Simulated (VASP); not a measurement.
Input of a VASP 6.6.1 run:

Contents of INCAR:

```
SYSTEM = LiTaO3
PREC = Accurate ; ENCUT = 600
EDIFF = 1E-8 ; ISMEAR = 0
SIGMA = 0.03 ; LREAL = .False.
LASPH = .True. ; NELM = 80
ALGO = Normal ; ISIF = 2
LWAVE = .False. ; LCHARG = .False.
GGA = CA ; LEPSILON = .True.
KPAR = 4
```

The input KPOINTS:

```
regular mesh
0
Gamma
  8 8 8
  0 0 0
```

File POSCAR:

```
LiTaO3                                  
1.0
    2.5381053199      1.4653757897      4.5578221053
   -2.5381053199      1.4653757897      4.5578221053
    0.0000000000     -2.9307515792      4.5578221053
  Li              Ta              O             
     2     2     6
Direct
     0.2834756990784627    0.2834756990784627    0.2834756990784627
     0.7834756990784627    0.7834756990784627    0.7834756990784627
     0.9990383282690223    0.9990383282690223    0.9990383282690223
     0.4990383282690222    0.4990383282690222    0.4990383282690222
     0.1125004170091074    0.3717228111198719    0.7243627445235459
     0.7243627445235459    0.1125004170091074    0.3717228111198719
     0.3717228111198719    0.7243627445235459    0.1125004170091074
     0.2243627445235458    0.8717228111198719    0.6125004170091074
     0.8717228111198719    0.6125004170091074    0.2243627445235458
     0.6125004170091074    0.2243627445235458    0.8717228111198719
```

Potentials or basis: VASP PAW LDA potentials, release 64 (Li_sv, Ta_pv, O).

Command:

```bash
$ cat potpaw_LDA.64/Li_sv/POTCAR potpaw_LDA.64/Ta_pv/POTCAR potpaw_LDA.64/O/POTCAR > POTCAR
$ mpirun -np 4 vasp_std > vasp.out
```

**Question.** What does it give for the electronic dielectric tensor (diagonal)?

**Answer.** 5.18, 5.18, 5.36.

**Question.** Estimate the Born charges (mean of the diagonal).

**Answer.** Li +1.10; Ta +7.38; O -2.83 e.

**Question.** What does it give for the band gap on the k mesh?

**Answer.** 3.74 eV, indirect (least direct gap 3.77 eV).

Electronic dielectric tensor:
```
5.18 0.00 0.00
0.00 5.18 0.00
0.00 0.00 5.36
```

Caveat: spin-orbit coupling is left out, which moves the levels of the heavy elements. Expect the measured gap to be larger: semilocal functionals such as LDA lack the derivative discontinuity.

Cost: the VASP run behind this (10 atoms in its input) took 30 min of wall time on 4 MPI ranks of Intel Xeon 6975P-C (Granite Rapids). The host was shared with other jobs, which can slow a run.
